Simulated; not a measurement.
All numbers below come from DFT PBE, scalar-relativistic, plane waves, PAW. Settings: cutoff 420 eV, Γ-centred meshes spaced at most about 0.3 Å⁻¹, and about 0.25 Å⁻¹ or finer for metals (2π included), Gaussian smearing. Spin is collinear in cells that carry moments; the others ran without spin or lost their moments.

Temperature and zero-point effects are left out.

Two forms of YbPO4 were relaxed alike.

A. (parallel moments up to 0.8 μB)

```
CELL_PARAMETERS angstrom
-3.46767 3.46767 3.02394
3.46767 -3.46767 3.02394
3.46767 3.46767 -3.02394
ATOMIC_POSITIONS crystal
Yb 0.75000 0.25000 0.50000
Yb 0.00000 0.00000 0.00000
P 0.50000 0.50000 0.00000
P 0.25000 0.75000 0.50000
O 0.58572 0.91077 0.67495
O 0.66077 0.48582 0.82505
O 0.23582 0.91077 0.32505
O 0.66077 0.83572 0.17495
O 0.16428 0.33923 0.82505
O 0.08923 0.41428 0.32505
O 0.51418 0.33923 0.17495
O 0.08923 0.76418 0.67495
```

B. (no moments)

```
CELL_PARAMETERS angstrom
-3.47005 3.47005 3.02978
3.47005 -3.47005 3.02978
3.47005 3.47005 -3.02978
ATOMIC_POSITIONS crystal
Yb 0.25000 0.75000 0.50000
Yb 0.50000 0.50000 0.00000
P 0.00000 0.00000 0.00000
P 0.75000 0.25000 0.50000
O 0.08522 0.41025 0.67496
O 0.16026 0.98529 0.82504
O 0.16026 0.33522 0.17496
O 0.73529 0.41025 0.32504
O 0.58974 0.26471 0.67496
O 0.66478 0.83974 0.82504
O 0.01471 0.83974 0.17496
O 0.58974 0.91478 0.32504
```

Problem. Which magnetic state is lower, and by how much?

Solution. A is lower, by 25 meV/atom. The two are one arrangement of atoms in two magnetic states, so this is the energy between those states, with the strain that each brings. A has the zircon type, space group I4_1/amd (No. 141), 12.1 Å³/atom and no gap on its mesh; B has the zircon type, space group I4_1/amd (No. 141), 12.2 Å³/atom and no gap. In A, around Yb lie 8 O at 2.32–2.38 Å and 2 P at 3.02 Å; P is surrounded by 4 O at 1.55 Å and 2 Yb at 3.02 Å; O has 1 P at 1.55 Å and 2 Yb at 2.32–2.38 Å. In B, Yb has 8 O at 2.32–2.39 Å and 2 P at 3.03 Å; P has 4 O at 1.55 Å and 2 Yb at 3.03 Å; around O lie 1 P at 1.55 Å and 2 Yb at 2.32–2.39 Å. Origin: A, reached from a cell as deposited in COD, among other starts; B, invented.

The k mesh leaves some 4 meV/atom of noise in the energy of each metallic cell. In such compounds of Yb a zero gap at this level may well be an artefact, since no Hubbard U is applied. Another magnetic order may lie lower. Cells relaxed within their symmetry can be saddle points.
